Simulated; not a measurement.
# Cu2O (Cuprite) (Pn-3m): notebook

One crystal, Cu2O (Cuprite), is run at these levels: PBE; tasks: single point, equation of state.

Everything below comes from runs of the program. Logs are shortened: lines on timing, memory, paths and dates and some standing lists are left out, and cuts for length are marked.

**Experimental background.**

From “Phonons, Nature of Bonding and Their Relation to Anomalous Thermal Expansion Behavior of M2O (M=Au, Ag, Cu)”, 2013, arxiv:1311.4701, for a bulk crystal of Cu2O: bulk modulus 112 GPa.

The runs below are set against these values where they give the same quantity.

## (1) The structure

Symmetry: Pn-3m, No. 224, cubic system. The conventional cell has a = 4.260 Å, b = 4.260 Å, c = 4.260 Å, α = 90.00°, β = 90.00°, γ = 90.00°. Around Cu (site symmetry -3m) lie 2 O at 1.84 Å. Around O (site symmetry -43m) lie 4 Cu at 1.84 Å.

## (2) Single point, PBE, 12.11 Å³/atom (volume scaled by 0.94)

input.yaml reads:

```yaml
crystal:
  lattice:
    - [4.1730368231, 0.0, 0.0]
    - [0.0, 4.1730368231, 0.0]
    - [0.0, 0.0, 4.1730368231]
  atoms:
    - { symbol: Cu, position: [0.75, 0.25, 0.75] }
    - { symbol: Cu, position: [0.75, 0.75, 0.25] }
    - { symbol: Cu, position: [0.25, 0.75, 0.75] }
    - { symbol: Cu, position: [0.25, 0.25, 0.25] }
    - { symbol: O, position: [0.5, 0.5, 0.5] }
    - { symbol: O, position: [0.0, 0.0, 0.0] }
hamiltonian:
  xc: pbe
  pseudopotentials: { kind: paw }
kpoints:
  mp_grid: { grid: [6, 6, 6] }
scf:
  occupations: { method: fermi_dirac, width: 0.05 }
output:
  forces: true
  stress: true
  eigenvalues: true
  write_density: true
  write_potential: true
  elf: true
  volumetric_format: npy
```

Potentials or basis: built-in PAW.

Run with:

```
$ dft run input.yaml --threads 2 --pin off --max-ram 5632MiB --backend cpu --events-out ev --progress --plain --runs-dir out
```

Log:

```text
Warning: RAYON_NUM_THREADS=2 ignored (pool sized by the plan → 2); use --threads N
Engine: dft, x86_64-unknown-linux-gnu
Pseudopotentials: kind: paw
Pseudopotential: Cu, paw, valence charge 19, recommended cutoff 420 eV (normal), Cu.paw
Pseudopotential: O, paw, valence charge 6, recommended cutoff 420 eV (normal), O.paw
Functional definition: PBE
  parameter kappa = 0.804
  parameter beta = 0.06672455060314922
  exchange = pbe_x(kappa = kappa, mu = beta*pi^2/3)
  correlation = pbe_c(beta = beta)
Crystal: 6 atoms, lattice volume = 72.670 Å³
Basis set: ecut = 420 eV, 1365 PW (Γ), exchange–correlation on 60×60×60 points (8 copies of the dense FFT grid, shifted against one another)
Bands: 53, of which v1, the nominal top of the filled ones, is band 44 counted from 1 (43 counted from 0)
Symmetry: 48 space group operations
Space group: Pn-3m (ITA 224), of the structure as read, at distance tolerance 4.2e-5 Å
k-points: 20 of 216
Non-local potential: Cu, projectors of the file, l = 0: 3, l = 1: 2, l = 2: 3, l = 3: 1
Non-local potential: O, projectors of the file, l = 0: 2, l = 1: 2, l = 2: 1
PAW form: soft (Blöchl's): semilocal exchange-correlation on the pseudo side does not see the compensation charge
PAW one-centre angular grid: Cu, 590 points (default); XC on 64 Gauss nodes
PAW one-centre angular grid: O, 110 points (default); XC on 64 Gauss nodes
Initial density: superposition of atomic densities (neutral atoms: chi_scale 0, normalization atom), corrected by the library's trained network
Initial wavefunctions: pseudopotential atomic-orbital guess
Functional: x = pbe(κ = 0.804, μ = 0.2195149727645171), c = pbe(β = 0.06672455060314922)
SCF iter   1: F=—  HF=-27632.752898 eV  |F-HF|=—  |Δ(HF+E_count)|=         —  Δρ=1.55e-3  dr2=1.25e-3  ethr=1.77e-3  ⟨swp⟩=6.1  Hψ=3836  notcnv=0  defer=2
preconditioner: auto → Resta (q_TF=auto, 2.817 Å⁻¹)  ε∞=10.7  [insulator: Δε(μ)=0.684 eV  Ē_g=10.465 eV  σ=0.050 eV  W_gap=1.00  n_scr=26 (ndim 8)  ℏωp=32.6 eV  f_vac=0.015  D(μ)=0.00/eV (n_scr^D=0)  ε∞_Penn≈10.7]
SCF iter   2: F=—  HF=-27632.753456 eV  |F-HF|=—  |Δ(HF+E_count)|=   5.58e-4  Δρ=7.14e-4  dr2=2.81e-4  ethr=1.42e-6  ⟨swp⟩=3.5  Hψ=2311  notcnv=0  defer=10
SCF iter   3: F=—  HF=-27632.753739 eV  |F-HF|=—  |Δ(HF+E_count)|=   2.83e-4  Δρ=9.32e-4  dr2=3.75e-4  ethr=3.20e-7  ⟨swp⟩=2.0  Hψ=1813  notcnv=0  defer=10
SCF iter   4: F=—  HF=-27632.753677 eV  |F-HF|=—  |Δ(HF+E_count)|=   6.23e-5  Δρ=2.02e-4  dr2=2.37e-5  ethr=3.20e-7  ⟨swp⟩=2.0  Hψ=1433  notcnv=0  defer=10
SCF iter   5: F=—  HF=-27632.753508 eV  |F-HF|=—  |Δ(HF+E_count)|=   1.69e-4  Δρ=1.06e-4  dr2=5.55e-6  ethr=2.70e-8  ⟨swp⟩=2.6  Hψ=1668  notcnv=0  defer=10
SCF iter   6: F=—  HF=-27632.753508 eV  |F-HF|=—  |Δ(HF+E_count)|=   8.41e-7  Δρ=3.23e-5  dr2=4.68e-7  ethr=6.31e-9  ⟨swp⟩=2.2  Hψ=1538  notcnv=0  defer=10
SCF iter   7: F=-27632.753508 eV  HF=-27632.753508 eV  |F-HF|=3.34e-8  |Δ(HF+E_count)|=   4.42e-8  Δρ=8.80e-6  dr2=2.81e-8  ethr=1.14e-10  ⟨swp⟩=10.5  Hψ=6833  notcnv=0
SCF 1 converged in 7 iterations: F = -27632.753508 eV  dr2 = 2.81e-8
SCF converged after 7 iterations
Free energy (F): -27632.753508 eV
Harris-Foulkes:  -27632.753508 eV  (|F-HF|=3.34e-8)
Internal energy: -27632.753486 eV  (E = F + TS)
E sigma→0 (E₀):  -27632.753497 eV
Entropy (-TS):   -0.000022 eV (-0.004 meV/atom)
Fermi energy:    12.503219 eV
--- Per-component energies (eV) ---
  E_band       = -1754.703700
  E_kinetic    = 1549.504084
  E_local      = -19304.662449  (includes V_loc(G=0)·N_el)
  E_nonlocal   = 1673.272129
  E_hartree    = 8433.744923
  E_xc         = -501.039844
  E_vxc        = -644.308959  (∫ρ·V_xc dr)
  E_paw        = -6978.032592  (= ΣΔE_a)
  E_vpaw       = -1896.026484  (= ΣTr[D̂ρ^β])
  E_aug_tail   = 0.006270  (compensation charges beyond the density's cutoff)
  E_ewald      = -12505.546007
  E_smearing   = -0.000022  (= −TS)
  E_closure    = 0.000000  (closes the sum)
  Σ components = -27632.753508   (vs F -27632.753508, Δ=0.00e0)
--- Forces (eV/Å), atoms counted from 1 ---
  atom   1  Cu     0.00000000    -0.00000000     0.00000000
  atom   2  Cu     0.00000000    -0.00000000    -0.00000000
  atom   3  Cu     0.00000000    -0.00000000    -0.00000000
  atom   4  Cu     0.00000000    -0.00000000     0.00000000
  atom   5  O      0.00000000     0.00000000    -0.00000000
  atom   6  O      0.00000000     0.00000000     0.00000000
  max |Σ_I F_I| component: 1.16e-17 eV/Å
--- Stress (GPa, compression-positive) ---
       12.263439       0.000000       0.000000
        0.000000      12.263439       0.000000
        0.000000       0.000000      12.263439
  P = ⅓ Tr σ = 12.2634 GPa (122.634 kbar)
--- Band table (eV; the first three rows and the last of 20) ---
  k-point 0: bands = ["-100.1662", "-100.1640", "-100.1640", "-100.1640", "-57.7443", "-57.7251", "-57.7251", "-57.7251", "-57.4813", "-57.4813", "-57.4711", "-57.4711", "-57.4711", "-57.4666", "-57.4666", "-57.4666", "-8.6278", "-7.7452", "4.2677", "4.2677", "4.2677", "6.8071", "6.9129", "6.9129", "6.9129", "8.7745", "8.7745", "8.9186", "8.9186", "8.9186", "9.9015", "9.9015", "10.0285", "10.0285", "10.0285", "10.1814", "10.1814", "10.1814", "10.4102", "10.4102", "10.4102", "12.1169", "12.1169", "12.1169", "12.7987", "13.1063", "13.1063", "20.4054", "20.4054", "20.4054", "21.5811", "21.5811", "21.5811"]
  k-point 1: bands = ["-100.1661", "-100.1642", "-100.1641", "-100.1641", "-57.7431", "-57.7264", "-57.7251", "-57.7251", "-57.4806", "-57.4803", "-57.4718", "-57.4709", "-57.4709", "-57.4676", "-57.4669", "-57.4669", "-8.5688", "-7.8039", "4.3472", "4.3785", "4.3785", "6.2708", "6.6225", "6.6225", "7.2934", "8.8278", "8.9193", "8.9549", "9.1350", "9.1350", "9.8867", "9.9232", "9.9628", "10.0680", "10.0680", "10.0715", "10.2461", "10.2461", "10.2562", "10.3826", "10.3826", "11.1094", "12.0417", "12.0417", "13.0412", "13.5857", "14.1925", "19.8843", "20.2083", "20.2578", "20.2578", "20.9852", "20.9852"]
  k-point 2: bands = ["-100.1657", "-100.1646", "-100.1641", "-100.1641", "-57.7396", "-57.7299", "-57.7251", "-57.7251", "-57.4787", "-57.4777", "-57.4736", "-57.4704", "-57.4704", "-57.4704", "-57.4674", "-57.4674", "-8.4070", "-7.9649", "4.5932", "4.6783", "4.6783", "5.6020", "6.0571", "6.0571", "7.7586", "8.8115", "8.9916", "9.2637", "9.4914", "9.4914", "9.6655", "9.7599", "9.8526", "9.9829", "10.0120", "10.0120", "10.1538", "10.1785", "10.2998", "10.2998", "10.5735", "10.5735", "11.8399", "11.8399", "13.6987", "14.7415", "14.9405", "18.1625", "19.9695", "19.9695", "20.0168", "20.1962", "20.1962"]
  k-point 19: bands = ["-100.1648", "-100.1645", "-100.1645", "-100.1645", "-57.7451", "-57.7249", "-57.7249", "-57.7249", "-57.4803", "-57.4803", "-57.4803", "-57.4672", "-57.4672", "-57.4669", "-57.4669", "-57.4669", "-8.4188", "-7.8368", "4.3849", "4.3849", "4.3849", "5.9444", "5.9444", "5.9444", "8.5513", "8.5513", "8.5513", "9.3266", "9.3266", "9.5961", "9.5961", "9.5961", "9.9755", "9.9755", "9.9755", "10.1955", "10.1955", "10.1955", "10.3507", "10.3507", "11.0716", "11.4948", "11.4948", "11.4948", "14.4389", "14.4389", "14.4389", "17.2102", "17.2102", "17.2102", "19.3185", "20.4251", "26.3863"]
```

Run time: 3.1 s. Hardware: 2 threads of Intel Xeon Platinum 8375C at 2.90GHz (Ice Lake), shared host; peak memory 0.45 GiB.

Results:

- Free energy: -27632.7535 eV
- Pressure: 12.3 GPa
- Band gap on the k mesh: 0.68 eV, direct

Caveat: the pressure holds a Pulay correction of +0.4 GPa for the finite cutoff.

## (3) Single point, PBE, 12.37 Å³/atom (volume scaled by 0.96)

input.yaml, as its differences from that of step 2:

```diff
@@ -2,5 +2,5 @@
   lattice:
-    - [4.1730368231, 0.0, 0.0]
-    - [0.0, 4.1730368231, 0.0]
-    - [0.0, 0.0, 4.1730368231]
+    - [4.2024253747, 0.0, 0.0]
+    - [0.0, 4.2024253747, 0.0]
+    - [0.0, 0.0, 4.2024253747]
   atoms:
@@ -23,5 +23 @@
   eigenvalues: true
-  write_density: true
-  write_potential: true
-  elf: true
-  volumetric_format: npy
```

Potentials or basis: built-in PAW.

Run with:

```
$ dft run input.yaml --threads 2 --pin off --max-ram 5632MiB --backend cpu --events-out ev --progress --plain --runs-dir out
```

Wall time 2.4 s (2 threads of Intel Xeon Platinum 8375C at 2.90GHz (Ice Lake), shared host); peak memory 0.43 GiB.

Results (log left out):

| Quantity | Value |
| --- | --- |
| Free energy | -27632.8551 eV |
| Pressure | 8.9 GPa |
| Band gap on the k mesh | 0.63 eV, direct |

Caveat: the pressure holds a Pulay correction of +0.4 GPa for the finite cutoff.

## (4) Single point, PBE, 12.63 Å³/atom (volume scaled by 0.98)

input.yaml, as its differences from that of step 3:

```diff
@@ -2,5 +2,5 @@
   lattice:
-    - [4.2024253747, 0.0, 0.0]
-    - [0.0, 4.2024253747, 0.0]
-    - [0.0, 0.0, 4.2024253747]
+    - [4.2314085345, 0.0, 0.0]
+    - [0.0, 4.2314085345, 0.0]
+    - [0.0, 0.0, 4.2314085345]
   atoms:
```

Run with:

```
$ dft run input.yaml --threads 2 --pin off --max-ram 5632MiB --backend cpu --events-out ev --progress --plain --runs-dir out
```

Run time: 2.3 s. Hardware: 2 threads of Intel Xeon Platinum 8375C at 2.90GHz (Ice Lake), shared host; peak memory 0.44 GiB.

The run converged. Its results:

```yaml
Free_energy: -27632.9260 eV
Pressure: 5.9 GPa
Band_gap_on_the_k_mesh: 0.58 eV, direct
```

Caveat: the pressure holds a Pulay correction of +0.4 GPa for the finite cutoff.

## (5) Single point, PBE, 12.88 Å³/atom

input.yaml, as its differences from that of step 4:

```diff
@@ -2,5 +2,5 @@
   lattice:
-    - [4.2314085345, 0.0, 0.0]
-    - [0.0, 4.2314085345, 0.0]
-    - [0.0, 0.0, 4.2314085345]
+    - [4.26, 0.0, 0.0]
+    - [0.0, 4.26, 0.0]
+    - [0.0, 0.0, 4.26]
   atoms:
```

Run with:

```
$ dft run input.yaml --threads 2 --pin off --max-ram 5632MiB --backend cpu --events-out ev --progress --plain --runs-dir out
```

Wall time 2.6 s (2 threads of Intel Xeon Platinum 8375C at 2.90GHz (Ice Lake), shared host); peak memory 0.43 GiB.

Results (log left out):

| Quantity | Value |
| --- | --- |
| Free energy | -27632.9699 eV |
| Pressure | 3.2 GPa |
| Band gap on the k mesh | 0.53 eV, direct |

Caveat: the pressure holds a Pulay correction of +0.4 GPa for the finite cutoff.

## (6) Single point, PBE, 13.14 Å³/atom (volume scaled by 1.02)

input.yaml, as its differences from that of step 5:

```diff
@@ -2,5 +2,5 @@
   lattice:
-    - [4.26, 0.0, 0.0]
-    - [0.0, 4.26, 0.0]
-    - [0.0, 0.0, 4.26]
+    - [4.2882127427, 0.0, 0.0]
+    - [0.0, 4.2882127427, 0.0]
+    - [0.0, 0.0, 4.2882127427]
   atoms:
@@ -23 +23,5 @@
   eigenvalues: true
+  write_density: true
+  write_potential: true
+  elf: true
+  volumetric_format: npy
```

Potentials or basis: built-in PAW.

Run with:

```
$ dft run input.yaml --threads 2 --pin off --max-ram 5632MiB --backend cpu --events-out ev --progress --plain --runs-dir out
```

Run time: 3.4 s. Hardware: 2 threads of Intel Xeon Platinum 8375C at 2.90GHz (Ice Lake), shared host; peak memory 0.45 GiB.

The run converged. Its results:

| Property | Result |
| --- | --- |
| Free energy | -27632.9890 eV |
| Pressure | 0.8 GPa |
| Band gap on the k mesh | 0.49 eV, direct |

Caveat: the pressure holds a Pulay correction of +0.4 GPa for the finite cutoff.

## (7) Single point, PBE, 13.40 Å³/atom (volume scaled by 1.04)

input.yaml, as its differences from that of step 6:

```diff
@@ -2,5 +2,5 @@
   lattice:
-    - [4.2882127427, 0.0, 0.0]
-    - [0.0, 4.2882127427, 0.0]
-    - [0.0, 0.0, 4.2882127427]
+    - [4.3160590603, 0.0, 0.0]
+    - [0.0, 4.3160590603, 0.0]
+    - [0.0, 0.0, 4.3160590603]
   atoms:
@@ -23,5 +23 @@
   eigenvalues: true
-  write_density: true
-  write_potential: true
-  elf: true
-  volumetric_format: npy
```

Run with:

```
$ dft run input.yaml --threads 2 --pin off --max-ram 5632MiB --backend cpu --events-out ev --progress --plain --runs-dir out
```

Run time: 2.5 s. Hardware: 2 threads of Intel Xeon Platinum 8375C at 2.90GHz (Ice Lake), shared host; peak memory 0.44 GiB.

Results (log left out):

* Free energy: -27632.9864 eV
* Pressure: -1.3 GPa
* Band gap on the k mesh: 0.45 eV, direct

Caveat: the pressure holds a Pulay correction of +0.4 GPa for the finite cutoff.

## (8) Single point, PBE, 13.66 Å³/atom (volume scaled by 1.06)

input.yaml, as its differences from that of step 7:

```diff
@@ -2,5 +2,5 @@
   lattice:
-    - [4.3160590603, 0.0, 0.0]
-    - [0.0, 4.3160590603, 0.0]
-    - [0.0, 0.0, 4.3160590603]
+    - [4.3435506235, 0.0, 0.0]
+    - [0.0, 4.3435506235, 0.0]
+    - [0.0, 0.0, 4.3435506235]
   atoms:
```

Run with:

```
$ dft run input.yaml --threads 2 --pin off --max-ram 5632MiB --backend cpu --events-out ev --progress --plain --runs-dir out
```

It took 2.5 s on 2 threads of Intel Xeon Platinum 8375C at 2.90GHz (Ice Lake), shared host; peak memory 0.43 GiB.

The run converged. Its results:

```yaml
Free_energy: -27632.9644 eV
Pressure: -3.2 GPa
Band_gap_on_the_k_mesh: 0.41 eV, direct
```

Caveat: the pressure holds a Pulay correction of +0.4 GPa for the finite cutoff.

## (9) Equation of state, PBE

Potentials or basis: built-in PAW.

This step only gathers the single runs of the series.

What came out:

```yaml
Equilibrium_volume: 13.24 Å³/atom
Bulk_modulus: 111 GPa
Pressure_derivative_of_the_bulk_modulus: 4.8
```

Energy against volume, from the lowest point:
```csv
volume (Å³/atom),energy (meV/atom)
12.112,39.25
12.369,22.32
12.627,10.49
12.885,3.19
13.142,0.00
13.400,0.44
13.658,4.09
```

Caveat: the run has no spin polarisation.

## (10) Against experiment

Step 9. A measured bulk modulus of Cu2O is 112 GPa (quoted in “Phonons, Nature of Bonding and Their Relation to Anomalous Thermal Expansion Behavior of M2O (M=Au, Ag, Cu)”, 2013, arxiv:1311.4701); the calculated 111 GPa misses it by -0.7 %. The fit is for a static lattice scaled at fixed shape and fixed fractional positions.
